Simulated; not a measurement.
# ZrIr: levels along high-symmetry lines

```yaml
crystal:
  lattice:
    - [3.31800, 0.00000, 0.00000]
    - [0.00000, 3.31800, 0.00000]
    - [0.00000, 0.00000, 3.31800]
  atoms:
    - { symbol: Zr, position: [0.50000, 0.50000, 0.50000] }
    - { symbol: Ir, position: [0.00000, 0.00000, 0.00000] }
```

Atom numbers follow the list: Zr1, Ir2.

The cell is COD entry 1523583, as deposited and not checked against the literature; nothing was relaxed.

Spin polarisation is left out, and whether a magnetic state lies lower isn't shown here.

Method: DFT, PBE, all-electron LAPW, Dirac equation with spin-orbit coupling.

Settings: a Γ-centred 10×10×10 k mesh, Fermi–Dirac smearing of 0.05 eV, basis error target 0.25 meV/atom, no spin polarisation.

Points in fractions of the reciprocal vectors of this cell: Γ (0, 0, 0), X (0, 0.5, 0), M (0.5, 0.5, 0), R (0.5, 0.5, 0.5). The path runs Γ–X–M–Γ–R–X–R–M. Energies are in eV from the Fermi level; (×n) counts levels within 4 meV of each other, which need not be degenerate by symmetry.

Q: Is there a gap?

A: none: bands cross the Fermi level, a metal.

Q: List the levels between -20 and 7.5 eV at the symmetry points.

A: 
Γ: -8.17 (×2), -5.40 (×4), -2.62 (×4), -2.00 (×2), 1.32 (×4), 4.11 (×4), 4.40 (×2), 6.02 (×2)
X: -5.12 (×2), -4.10 (×2), -3.89 (×2), -2.89 (×2), -2.36 (×2), -1.57 (×2), -1.33 (×2), -0.09 (×2), 0.38 (×2), 0.66 (×2), 2.81 (×2), 4.87 (×2)
M: -5.97 (×2), -5.33 (×2), -4.00 (×2), -3.68 (×2), -0.74 (×2), -0.47 (×2), 0.22 (×2), 0.84 (×2), 1.96 (×2), 4.26 (×2), 4.37 (×2), 4.46 (×2)
R: -3.81 (×4), -3.33 (×2), -2.97 (×2), -2.23 (×4), -0.59 (×4), 2.73 (×2), 4.49 (×4)

Cost: a run of the calculation behind this (2 atoms in its input) took 9.6 min on one thread of Arm Neoverse V1, with a peak memory of 1.1 GiB. The command was `dft run input.yaml --threads 1 --pin off --max-ram 2048MiB --backend cpu --events-out ev --progress --plain --runs-dir out`. The host was shared, and the program was a development build.
